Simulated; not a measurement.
TiZn (Pm-3m); total moment held at 1.6 μB.

```
CELL_PARAMETERS angstrom
3.12375 0.00000 0.00000
0.00000 3.12375 0.00000
0.00000 0.00000 3.12375
ATOMIC_POSITIONS crystal
Ti 0.50000 0.50000 0.50000
Zn 0.00000 0.00000 0.00000
```

The geometry is a structure from the Materials Project, held fixed and not relaxed.

Functional, mesh and filling: PBE, 12×12×12 k mesh, Fermi–Dirac smearing of 0.05 eV. PAW means the program on its default frozen-core files. Site moments are integrated in spheres about the atoms. Start moments (μB): Ti1 1.6.

Iteration by iteration:

| iteration | Harris–Foulkes energy less the last (meV) | density residual (eV) | M (μB) | ∫|m| (μB) |
| --- | --- | --- | --- | --- |
| 1 | -332.098 | 1.9e+00 | 1.6000 | 1.6000 |
| 2 | -43.072 | 3.0e-01 | 1.6000 | 1.6000 |
| 3 | 2.468 | 8.9e-02 | 1.6000 | 1.6000 |
| 4 | 2.360 | 1.7e-02 | 1.6000 | 1.6000 |
| 5 | 2.435 | 1.5e-03 | 1.6000 | 1.6000 |
| 6 | 0.061 | 1.4e-05 | 1.6000 | 1.6000 |
| 7 | 0.004 | 8.7e-06 | 1.6000 | 1.6000 |
| 8 | 0.000 | 3.2e-08 | 1.6000 | 1.6000 |
| 9 | 0.000 | 1.2e-08 | 1.6000 | 1.6000 |

Site moments (μB): Ti1 1.10, Zn2 0.08. Cell moment 1.60 μB.

The runs typed with the search for lower states off end where their start leads. The magnetic state is the one that this cell and start allow. It needn't be the compound's measured order, which may need a larger cell or be absent.

Run time: the run behind this (2 atoms in its input) took 15 s on one thread of Arm Neoverse N1, with a peak memory of 0.4 GiB. Launch command: `dft run input.yaml --threads 1 --pin off --max-ram 3072MiB --backend cpu --events-out ev --progress --plain --runs-dir out`. The host was shared with other jobs. The program was a development build.
